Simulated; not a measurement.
A run of the program is set up as follows.

input.yaml

```yaml
crystal:
  lattice:
    - [4.353, 0.0, 0.0]
    - [0.0, 4.353, 0.0]
    - [0.0, 0.0, 9.172]
  atoms:
    - { symbol: Th, position: [0.5, 0.0, 0.725] }
    - { symbol: Th, position: [0.0, 0.5, 0.275] }
    - { symbol: Sb, position: [0.5, 0.0, 0.363] }
    - { symbol: Sb, position: [0.0, 0.5, 0.637] }
    - { symbol: Sb, position: [0.5, 0.5, 0.0] }
    - { symbol: Sb, position: [0.0, 0.0, 0.0] }
hamiltonian:
  xc: r2scan
  pseudopotentials: { kind: paw, partial_waves: polarizable }
  dispersion: d3bj
  hubbard:
    sites: [{ species: Th, l: f, u_eff: 7.0 }]
    projectors: all-electron-ortho-atomic
kpoints:
  mp_grid: { grid: [6, 6, 3] }
  band_path:
    path:
      - [[0.0, 0.0, 0.0], [0.0, 0.5, 0.0], [0.5, 0.5, 0.0], [0.0, 0.0, 0.0], [0.0, 0.0, 0.5], [0.0, 0.5, 0.5], [0.5, 0.5, 0.5], [0.0, 0.0, 0.5]]
      - [[0.0, 0.5, 0.0], [0.0, 0.5, 0.5]]
      - [[0.5, 0.5, 0.0], [0.5, 0.5, 0.5]]
    npoints: 14
scf:
  occupations: { method: methfessel_paxton, width: 0.1 }
  n_extra_bands: 15
  eigensolver: { kind: davidson }
output:
  forces: true
  stress: true
  eigenvalues: true
  fatbands: true
basis:
  ecutwfc: "600 eV"
```

Potentials or basis: built-in PAW polarizable.

Command:

```bash
$ dft run input.yaml --threads 2 --pin off --max-ram 5120MiB --backend cpu --events-out ev --progress --plain --runs-dir out
```

Q: Estimate the band gap on the k mesh.

A: None (metal or under the smearing width).

Q: Estimate the largest force.

A: 0.582 eV/Å.

Levels at the corners of the path, in eV from the Fermi level:
| point | band 39 | band 40 | band 41 | band 42 | band 43 | band 44 | band 45 | band 46 |
| --- | --- | --- | --- | --- | --- | --- | --- | --- |
| Γ | -1.41 | -0.48 | 0.01 | 0.01 | 0.62 | 1.51 | 1.51 | 1.57 |
| X | -1.60 | -1.60 | -0.95 | -0.95 | -0.56 | -0.56 | 2.41 | 2.41 |
| M | -2.28 | -2.28 | -1.06 | -1.06 | 2.80 | 2.80 | 3.42 | 3.42 |
| Γ | -1.41 | -0.48 | 0.01 | 0.01 | 0.62 | 1.51 | 1.51 | 1.57 |
| Z | -1.57 | -0.73 | -0.08 | 0.15 | 0.15 | 1.78 | 1.81 | 1.81 |
| R | -1.60 | -1.60 | -1.33 | -1.33 | 0.34 | 0.34 | 2.18 | 2.18 |
| A | -1.47 | -1.47 | -1.06 | -1.06 | 2.29 | 2.29 | 2.94 | 2.94 |
| Z | -1.57 | -0.73 | -0.08 | 0.15 | 0.15 | 1.78 | 1.81 | 1.81 |
| X | -1.60 | -1.60 | -0.95 | -0.95 | -0.56 | -0.56 | 2.41 | 2.41 |
| R | -1.60 | -1.60 | -1.33 | -1.33 | 0.34 | 0.34 | 2.18 | 2.18 |
| M | -2.28 | -2.28 | -1.06 | -1.06 | 2.80 | 2.80 | 3.42 | 3.42 |
| A | -1.47 | -1.47 | -1.06 | -1.06 | 2.29 | 2.29 | 2.94 | 2.94 |

Caveat: the magnetic or orbital state may not be the lowest; spin-orbit coupling is left out, which moves the levels of the heavy elements; U without spin polarisation on a metal has little footing; the PAW data sets come from PBE, with cores solved anew for the run's functional, which leaves a small shift of forces and pressure; the U is typed as a test and isn't derived for this compound; the dispersion damping was fitted for another functional or another form of the correction.

Cost: the r2SCAN+D3(BJ)+U band structure behind this (6 atoms in its input) took 1.9 min of wall time on 2 threads of Arm Neoverse V1, with a peak memory of 2.5 GiB. The host was shared, and the program was a development build.
